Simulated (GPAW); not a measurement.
# Mn3AgN (Pm-3m) in GPAW: a series of runs, part 2 of 2

GPAW 26.7.0.

## (3) Band structure, PBE, collinear spin, ferromagnetic start

run.py

```python
from ase.dft.bandgap import bandgap
from ase.io import read, write
from ase.units import Bohr, GPa
from gpaw import GPAW, PW
from gpaw.elf import elf_from_dft_calculation

atoms = read('Mn3AgN.xyz')
atoms.set_initial_magnetic_moments([0.0, 4.0, 4.0, 4.0, 0.0])

calc = GPAW(mode=PW(800),
            xc='PBE',
            kpts={'size': (5, 5, 5), 'gamma': True},
            occupations={'name': 'fermi-dirac', 'width': 0.05},
            nbands=57,
            convergence={'density': 1e-05, 'energy': 1e-05},
            maxiter=150,
            txt='gpaw.txt')
atoms.calc = calc
energy = atoms.get_potential_energy()
forces = atoms.get_forces()
stress = atoms.get_stress()
calc.write('gs.gpw')
write('result.traj', atoms)
print(f'Energy: {energy:.6f} eV')
print('Forces (eV/A):')
print(forces.round(4))
print('Stress (GPa):', (stress / GPa).round(3))
print('Moments:', calc.get_magnetic_moments().round(3))
print('Fermi level:', round(calc.get_fermi_level(), 4), 'eV')
print(f'Gap: {bandgap(calc)[0]:.4f} eV, direct: {bandgap(calc, direct=True)[0]:.4f} eV')

# fields on the real-space grid
write('density.cube', atoms, data=calc.get_pseudo_density() * Bohr**3)
write('potential.cube', atoms, data=calc.get_electrostatic_potential())
write('spin.cube', atoms, data=(calc.get_pseudo_density(spin=0) - calc.get_pseudo_density(spin=1)) * Bohr**3)
write('elf.cube', atoms, data=elf_from_dft_calculation(calc).data)

path = atoms.cell.bandpath('GXMGRX,MR', npoints=100, eps=1e-4)
bs_calc = calc.fixed_density(kpts=path, symmetry='off', nbands=78,
                             convergence={'bands': 'CBM+6.0', 'eigenstates': 1e-6}, txt='bands.txt')
bs = bs_calc.band_structure()
bs.write('bs.json')
print(f'Gap on the path: {bandgap(bs_calc)[0]:.4f} eV')
```

Mn3AgN.xyz

```xyz
5
Lattice="4.0195000000 0.0000000000 0.0000000000 0.0000000000 4.0195000000 0.0000000000 0.0000000000 0.0000000000 4.0195000000" Properties=species:S:1:pos:R:3 pbc="T T T"
Ag     0.0000000000      0.0000000000      0.0000000000
Mn     2.0097500000      2.0097500000      0.0000000000
Mn     2.0097500000      0.0000000000      2.0097500000
Mn     0.0000000000      2.0097500000      2.0097500000
N      2.0097500000      2.0097500000      2.0097500000
```

Potentials or basis: GPAW PAW data sets (gpaw-data 1.2.1), pw.

Launch:

```console
$ OMP_NUM_THREADS=1 python run.py
```

gpaw.txt:

```text
__  _  _
 | _ |_)|_||  |
 |__||  | ||/\| - 26.7.0

Input parameters:
  mode=PW(ecut=800.0),
  convergence={'density': 1e-05, 'energy': 1e-05},
  kpts=MonkhorstPack(size=(5, 5, 5), gamma=True),
  maxiter=150,
  nbands=57,
  occupations=Occupations(name='fermi-dirac', width=0.05),
  xc=XC(name='PBE')

Diagonalizing LCAO Hamiltonian
Converting LCAO to pw mode
   .---------.
  /|         |
 * |         |
 |Mn   N     |
 | |         |
 | .--Mn-----.
 |/    Mn   /
 Ag--------*

Atoms  # Å, Bohr magnetons
|   | symbol |        x |        y |        z |    initial magnetic moments |
|---|--------|----------|----------|----------|-----------------------------|
[... 270 lines left out ...]
|          0 |       -72.249 |     1.000 |       -68.684 |     1.000 |
|        ... |               |           |               |           |
|         26 |         5.368 |     1.000 |         7.871 |     1.000 |
|         27 |         5.368 |     1.000 |         7.871 |     1.000 |
|         28 |         6.254 |     1.000 |         8.730 |     0.013 |
|         29 |         6.254 |     1.000 |         8.730 |     0.013 |
|         30 |         7.223 |     1.000 |         9.966 |     0.000 |
|         31 |         7.223 |     1.000 |         9.966 |     0.000 |
|         32 |         7.388 |     1.000 |        10.257 |     0.000 |
|         33 |         7.388 |     1.000 |        10.257 |     0.000 |
|         34 |         7.388 |     1.000 |        10.257 |     0.000 |
|         35 |         7.625 |     1.000 |        11.240 |     0.000 |
|         36 |         7.793 |     1.000 |        11.240 |     0.000 |
|         37 |         7.793 |     1.000 |        11.240 |     0.000 |
|         38 |         7.793 |     1.000 |        11.311 |     0.000 |
|         39 |        10.161 |     0.000 |        12.584 |     0.000 |
|         40 |        12.516 |     0.000 |        12.600 |     0.000 |
|        ... |               |           |               |           |
|         56 |        25.454 |     0.000 |        26.330 |     0.000 |

No gap
No difference between direct/indirect transitions

Forces  # eV/Ang
|        x |        y |       z |
|----------|----------|---------|
|  0.00000 |  0.00000 | 0.00000 |  # Ag   0
|  0.00000 |  0.00000 | 0.00000 |  # Mn   1
| -0.00000 |  0.00000 | 0.00000 |  # Mn   2
|  0.00000 | -0.00000 | 0.00000 |  # Mn   3
|  0.00000 |  0.00000 | 0.00000 |  # N    4

Stress tensor  # eV/Ang^3
|         x |         y |        z |
|-----------|-----------|----------|
|  0.014414 | -0.000000 | 0.000000 |
| -0.000000 |  0.014414 | 0.000000 |
|  0.000000 |  0.000000 | 0.014414 |

# Writing to gs.gpw (mode='')
```

Run time: 11 min. Hardware: 1 thread of Arm Neoverse V1, shared host; peak memory 1.2 GiB.

What came out:

```
Free energy             : -40.5246 eV
Pressure                : -2.3 GPa
Band gap along the path : none (metal or under the smearing width)
Net moment              : 9.80 μB per cell
Site moments            : Ag +0.05; Mn +3.18; N -0.04 μB
```

Levels at the corners of the path, in eV from the Fermi level:
Spin up:
| point | band 35 | band 36 | band 37 | band 38 | band 39 | band 40 | band 41 | band 42 | band 43 | band 44 |
| --- | --- | --- | --- | --- | --- | --- | --- | --- | --- | --- |
| Γ | -1.13 | -0.89 | -0.72 | -0.72 | -0.72 | 1.65 | 4.00 | 4.00 | 4.00 | 6.57 |
| X | -1.34 | -1.17 | -0.72 | -0.62 | -0.62 | 1.72 | 2.91 | 5.69 | 5.69 | 6.97 |
| M | -1.35 | -0.88 | -0.16 | -0.16 | 0.06 | 0.15 | 4.14 | 4.25 | 4.25 | 8.54 |
| Γ | -1.13 | -0.89 | -0.72 | -0.72 | -0.72 | 1.65 | 4.00 | 4.00 | 4.00 | 6.57 |
| R | -0.89 | -0.89 | -0.80 | -0.80 | -0.80 | 1.48 | 1.48 | 1.48 | 3.93 | 8.19 |
| X | -1.34 | -1.17 | -0.72 | -0.62 | -0.62 | 1.72 | 2.91 | 5.69 | 5.69 | 6.97 |
| M | -1.35 | -0.88 | -0.16 | -0.16 | 0.06 | 0.15 | 4.14 | 4.25 | 4.25 | 8.54 |
| R | -0.89 | -0.89 | -0.80 | -0.80 | -0.80 | 1.48 | 1.48 | 1.48 | 3.93 | 8.19 |
Spin down:
```
point  band 24  band 25  band 26  band 27  band 28  band 29  band 30  band 31  band 32  band 33
    Γ    -4.38    -4.38    -0.64    -0.64    -0.64     0.22     0.22     1.45     1.45     1.74
    X    -3.90    -3.16    -3.10    -0.77    -0.77    -0.76     0.86     0.93     1.30     1.38
    M    -4.29    -3.17    -1.74    -1.74    -0.50     0.53     0.53     0.56     0.56     1.47
    Γ    -4.38    -4.38    -0.64    -0.64    -0.64     0.22     0.22     1.45     1.45     1.74
    R    -4.38    -3.13    -0.54    -0.54    -0.54     0.64     0.64     0.64     0.80     0.80
    X    -3.90    -3.16    -3.10    -0.77    -0.77    -0.76     0.86     0.93     1.30     1.38
    M    -4.29    -3.17    -1.74    -1.74    -0.50     0.53     0.53     0.56     0.56     1.47
    R    -4.38    -3.13    -0.54    -0.54    -0.54     0.64     0.64     0.64     0.80     0.80
```

Caveat: only a ferromagnetic start was run, and an antiferromagnetic order may lie lower in energy.

## (4) Band structure, PBEsol, collinear spin, ferromagnetic start

run.py, as its differences from that of step 3:

```diff
@@ -3,4 +3,6 @@
 from ase.units import Bohr, GPa
-from gpaw import GPAW, PW
+from gpaw import GPAW, PW, setup_paths
 from gpaw.elf import elf_from_dft_calculation
+
+setup_paths.insert(0, '.')
 
@@ -10,3 +12,3 @@
 calc = GPAW(mode=PW(800),
-            xc='PBE',
+            xc='PBEsol',
             kpts={'size': (5, 5, 5), 'gamma': True},
```

Mn3AgN.xyz is that of step 3.

Potentials or basis: PAW data sets generated in the run's folder for this functional, pw.

Launch:

```console
$ gpaw-setup -f PBEsol Ag Mn N
$ OMP_NUM_THREADS=1 python run.py
```

Run time: 11 min. Hardware: 1 thread of Arm Neoverse V1, shared host; peak memory 1.2 GiB.

Results (log left out):

| Property | Result |
| --- | --- |
| Free energy | -43.3320 eV |
| Pressure | -10.0 GPa |
| Band gap along the path | none (metal or under the smearing width) |
| Net moment | 9.66 μB per cell |
| Site moments | Ag +0.05; Mn +3.12; N -0.05 μB |

Levels at the corners of the path, in eV from the Fermi level:
Spin up:
| point | band 36 | band 37 | band 38 | band 39 | band 40 | band 41 | band 42 | band 43 |
| --- | --- | --- | --- | --- | --- | --- | --- | --- |
| Γ | -0.83 | -0.66 | -0.66 | -0.66 | 1.66 | 3.94 | 3.94 | 3.94 |
| X | -1.13 | -0.65 | -0.57 | -0.57 | 1.72 | 2.90 | 5.65 | 5.65 |
| M | -0.88 | -0.12 | -0.12 | 0.10 | 0.15 | 4.14 | 4.24 | 4.24 |
| Γ | -0.83 | -0.66 | -0.66 | -0.66 | 1.66 | 3.94 | 3.94 | 3.94 |
| R | -0.85 | -0.83 | -0.83 | -0.83 | 1.51 | 1.51 | 1.51 | 3.89 |
| X | -1.13 | -0.65 | -0.57 | -0.57 | 1.72 | 2.90 | 5.65 | 5.65 |
| M | -0.88 | -0.12 | -0.12 | 0.10 | 0.15 | 4.14 | 4.24 | 4.24 |
| R | -0.85 | -0.83 | -0.83 | -0.83 | 1.51 | 1.51 | 1.51 | 3.89 |
Spin down:
```tsv
point	band 24	band 25	band 26	band 27	band 28	band 29	band 30	band 31	band 32	band 33
Γ	-4.39	-4.39	-0.71	-0.71	-0.71	0.17	0.17	1.41	1.41	1.74
X	-3.88	-3.15	-3.10	-0.84	-0.79	-0.79	0.80	0.88	1.27	1.35
M	-4.25	-3.15	-1.74	-1.74	-0.50	0.47	0.47	0.50	0.50	1.39
Γ	-4.39	-4.39	-0.71	-0.71	-0.71	0.17	0.17	1.41	1.41	1.74
R	-4.33	-3.12	-0.52	-0.52	-0.52	0.56	0.56	0.56	0.76	0.76
X	-3.88	-3.15	-3.10	-0.84	-0.79	-0.79	0.80	0.88	1.27	1.35
M	-4.25	-3.15	-1.74	-1.74	-0.50	0.47	0.47	0.50	0.50	1.39
R	-4.33	-3.12	-0.52	-0.52	-0.52	0.56	0.56	0.56	0.76	0.76
```

Caveat: only a ferromagnetic start was run, and an antiferromagnetic order may lie lower in energy.

## (5) Band structure, RPBE, collinear spin, ferromagnetic start

run.py, as its differences from that of step 4:

```diff
@@ -2,9 +2,6 @@
 from ase.io import read, write
-from ase.units import Bohr, GPa
-from gpaw import GPAW, PW, setup_paths
-from gpaw.elf import elf_from_dft_calculation
+from ase.units import GPa
+from gpaw import GPAW, PW
 
-setup_paths.insert(0, '.')
-
-atoms = read('Mn3AgN.xyz')
+atoms = read('POSCAR')
 atoms.set_initial_magnetic_moments([0.0, 4.0, 4.0, 4.0, 0.0])
@@ -12,3 +9,3 @@
 calc = GPAW(mode=PW(800),
-            xc='PBEsol',
+            xc='RPBE',
             kpts={'size': (5, 5, 5), 'gamma': True},
@@ -33,8 +30,2 @@
 
-# fields on the real-space grid
-write('density.cube', atoms, data=calc.get_pseudo_density() * Bohr**3)
-write('potential.cube', atoms, data=calc.get_electrostatic_potential())
-write('spin.cube', atoms, data=(calc.get_pseudo_density(spin=0) - calc.get_pseudo_density(spin=1)) * Bohr**3)
-write('elf.cube', atoms, data=elf_from_dft_calculation(calc).data)
-
 path = atoms.cell.bandpath('GXMGRX,MR', npoints=100, eps=1e-4)
```

POSCAR

```
Mn3AgN
1.0
    4.0195000000      0.0000000000      0.0000000000
    0.0000000000      4.0195000000      0.0000000000
    0.0000000000      0.0000000000      4.0195000000
Ag Mn N
1 3 1
Direct
    0.0000000000      0.0000000000      0.0000000000
    0.5000000000      0.5000000000      0.0000000000
    0.5000000000      0.0000000000      0.5000000000
    0.0000000000      0.5000000000      0.5000000000
    0.5000000000      0.5000000000      0.5000000000
```

Potentials or basis: the program's PAW data sets (release 1.2.1) made for this functional, pw.

Launch:

```console
$ OMP_NUM_THREADS=1 python run.py
```

Wall time 11 min (1 thread of Arm Neoverse V1, shared host); peak memory 1.2 GiB.

The run converged. Its results:

```
Free energy             : -38.3086 eV
Pressure                : 3.7 GPa
Band gap along the path : none (metal or under the smearing width)
Net moment              : 10.01 μB per cell
Site moments            : Ag +0.05; Mn +3.25; N -0.04 μB
```

Levels at the corners of the path, in eV from the Fermi level:
Spin up:
```
point  band 35  band 36  band 37  band 38  band 39  band 40  band 41  band 42  band 43  band 44
    Γ    -1.20    -0.98    -0.83    -0.83    -0.83     1.57     4.01     4.01     4.01     6.53
    X    -1.41    -1.24    -0.83    -0.69    -0.69     1.66     2.88     5.67     5.67     6.96
    M    -1.43    -0.95    -0.25    -0.25     0.00     0.09     4.10     4.22     4.22     8.49
    Γ    -1.20    -0.98    -0.83    -0.83    -0.83     1.57     4.01     4.01     4.01     6.53
    R    -0.99    -0.99    -0.82    -0.82    -0.82     1.41     1.41     1.41     3.93     8.18
    X    -1.41    -1.24    -0.83    -0.69    -0.69     1.66     2.88     5.67     5.67     6.96
    M    -1.43    -0.95    -0.25    -0.25     0.00     0.09     4.10     4.22     4.22     8.49
    R    -0.99    -0.99    -0.82    -0.82    -0.82     1.41     1.41     1.41     3.93     8.18
```
Spin down:
| point | band 25 | band 26 | band 27 | band 28 | band 29 | band 30 | band 31 | band 32 |
| --- | --- | --- | --- | --- | --- | --- | --- | --- |
| Γ | -4.40 | -0.58 | -0.58 | -0.58 | 0.26 | 0.26 | 1.50 | 1.50 |
| X | -3.18 | -3.10 | -0.74 | -0.74 | -0.69 | 0.93 | 0.99 | 1.36 |
| M | -3.19 | -1.74 | -1.74 | -0.48 | 0.61 | 0.61 | 0.62 | 0.62 |
| Γ | -4.40 | -0.58 | -0.58 | -0.58 | 0.26 | 0.26 | 1.50 | 1.50 |
| R | -3.13 | -0.59 | -0.59 | -0.59 | 0.72 | 0.72 | 0.72 | 0.85 |
| X | -3.18 | -3.10 | -0.74 | -0.74 | -0.69 | 0.93 | 0.99 | 1.36 |
| M | -3.19 | -1.74 | -1.74 | -0.48 | 0.61 | 0.61 | 0.62 | 0.62 |
| R | -3.13 | -0.59 | -0.59 | -0.59 | 0.72 | 0.72 | 0.72 | 0.85 |

Caveat: only a ferromagnetic start was run, and an antiferromagnetic order may lie lower in energy.

## (6) Summary

```tsv
level	potentials or basis	pressure (GPa)	moment (μB)
LDA	the program's PAW data sets (release 1.2.1) made for this functional, pw	-17.9	9.33
PBE	GPAW PAW data sets (gpaw-data 1.2.1), pw	-2.3	9.80
PBEsol	PAW data sets generated in the run's folder for this functional, pw	-10.0	9.66
RPBE	the program's PAW data sets (release 1.2.1) made for this functional, pw	3.7	10.01
```

Alike in all rows: task band structure; spin collinear, ferromagnetic start; cell as given; k mesh 5 × 5 × 5; cutoff (eV) 800; smearing fermi-dirac 0.05 eV.

Caveats: only a ferromagnetic start was run, and an antiferromagnetic order may lie lower in energy.

Absolute energies hang on the potentials; compare differences alone.
